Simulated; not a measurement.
The system is BaF2.

```
Ba F
1.0
     4.45539    0.00000    0.00000
    -2.22770    3.85848    0.00000
     0.00000    0.00000    6.21667
Ba F
2 4
Direct
  0.66667 0.33333 0.75000
  0.33333 0.66667 0.25000
  0.33333 0.66667 0.75000
  0.66667 0.33333 0.25000
  0.00000 0.00000 0.00000
  0.00000 0.00000 0.50000
```

The cell comes from a database or a generator and needn't be the stable form of this composition.

Base run:

```yaml
Program: an electronic-structure code
Functional: PBEsol
Potentials_or_basis: built-in PAW
Cutoff: 420 eV
Density_cutoff: 1680 eV
k_mesh: 7 × 7 × 5
Occupations: fermi-dirac, width 0.05 eV
Spin: no spin polarisation
```

Its results: band gap on the k mesh 5.80 eV, direct; pressure -4.5 GPa.

**Question.** The run is repeated on the same cell with these changes: functional from PBEsol to r2SCAN; cutoff from 420 eV to 500 eV; density cutoff from 1680 eV to 2000 eV. What comes out?

**Answer.** Band gap on the k mesh 6.77 eV, indirect (least direct gap 6.80 eV); pressure -3.1 GPa.

r2SCAN gives the wider gap, since meta-GGAs in the generalised Kohn-Sham scheme recover part of the derivative discontinuity.

Caveats: spin-orbit coupling is left out, which moves the levels of the heavy elements; the PAW data sets come from PBE, with cores solved anew for the run's functional, which leaves a small shift of forces and pressure; the k mesh misses the band edges, so the gap on the mesh is wider than the one along the path (some runs).

Not every run made on this cell is shown here.

Wall times with 6 atoms in the input: PBEsol band structure, 23 s; r2SCAN band structure, 34 s. They ran on one thread of Intel Xeon at 2.3 GHz. Launch command: `dft run input.yaml --threads 1 --pin off --max-ram 3584MiB --backend cpu --events-out ev --progress --plain --runs-dir out`. This isn't a like-for-like benchmark. The hosts were shared, so the times are rough. The program was a development build.
